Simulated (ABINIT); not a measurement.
The system is MnSe.

```xyz
2
Lattice="0.0000 2.7343 2.7343 2.7343 0.0000 2.7343 2.7343 2.7343 0.0000" Properties=species:S:1:pos:R:3 pbc="T T T"
Se    2.7343    2.7343    2.7343
Mn    0.0000    0.0000    0.0000
```

The cell is a database's computed one.

Base run:

```yaml
Program: ABINIT 10.8.3 (patched build)
Functional: PBE
Potentials_or_basis: JTH PAW PBE v2.0
Cutoff: 707 eV
k_mesh: 8 × 8 × 8
Occupations: fermi-dirac, width 0.05 eV
Spin: collinear spin, ferromagnetic start
Starting_moments: "[0.0, 4.0] μB"
```

Its results: band gap on the k mesh none (metal or under the smearing width); pressure -2.4 GPa; net moment 4.71 μB per cell; site moments Se +0.09; Mn +4.13 μB.

**Question.** The run is repeated on the same cell with these changes: k mesh from 8 × 8 × 8 to 6 × 6 × 6. What comes out?

**Answer.** Band gap on the k mesh none (metal or under the smearing width); pressure -2.8 GPa; net moment 4.66 μB per cell; site moments Se +0.08; Mn +4.10 μB.

Caveats: a cell with one magnetic atom can't hold antiferromagnetic order, which such compounds often take; semilocal functionals often make such compounds metallic where correlation or magnetic order opens a gap, which also shifts bond lengths.

Wall-clock times with 2 atoms in the input: PBE single point, 57 s; PBE band structure, 3.7 min. They ran on one thread of Arm Neoverse V1. Launch command: `abinit run.abi > log 2>&1`. Each time covers all that its run computed. The hosts were shared with other jobs, which can slow a run.
